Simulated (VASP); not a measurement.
## TiS in VASP: the effect of exact exchange

Crystal: TiS.

```
CELL_PARAMETERS angstrom
3.26717 0.00000 0.00000
-1.63359 2.82945 0.00000
0.00000 0.00000 3.21706
ATOMIC_POSITIONS crystal
Ti 0.66667 0.33333 0.00000
S 0.00000 0.00000 0.50000
```

The cell comes from a database or a generator and needn't be the stable form of this composition.

Alike in all runs:

```yaml
Program: VASP 6.6.1
Task: single point
Functional: PBE0(alpha)
Potentials_or_basis: VASP PAW PBE potentials, release 64 (Ti_sv, S)
Cutoff: 520 eV
k_mesh: 5 × 5 × 4
Occupations: fermi-dirac, width 0.05 eV
Spin: no spin polarisation
```

```tsv
exact exchange	pressure (GPa)
0.05	-0.7
0.1	-1.7
0.15	-2.7
0.2	?
0.25	-4.6
0.3	-5.6
0.4	-7.3
0.5	-9.0
```

Problem. What does the run with exact exchange 0.2 give?

Solution. Pressure -3.7 GPa.

Worked out: A parabola through the other rows of the pressure, of slope -19.2 GPa per unit of exact exchange there, gives -3.7 GPa, against the run's -3.7.

Caveats: all runs use coarse meshes; the PAW data sets were made with another functional, which shifts forces and pressure a little.

Timing: 8 timed runs behind this (PBE0(alpha) single point; inputs of 2 atoms) took 2.5 to 4.4 min of wall time each (median 3.9 min), on one MPI rank of AMD EPYC 9R45 (Zen 5). Launch command: `mpirun -np 1 vasp_std > vasp.out`. The hosts were shared, so the times are rough.
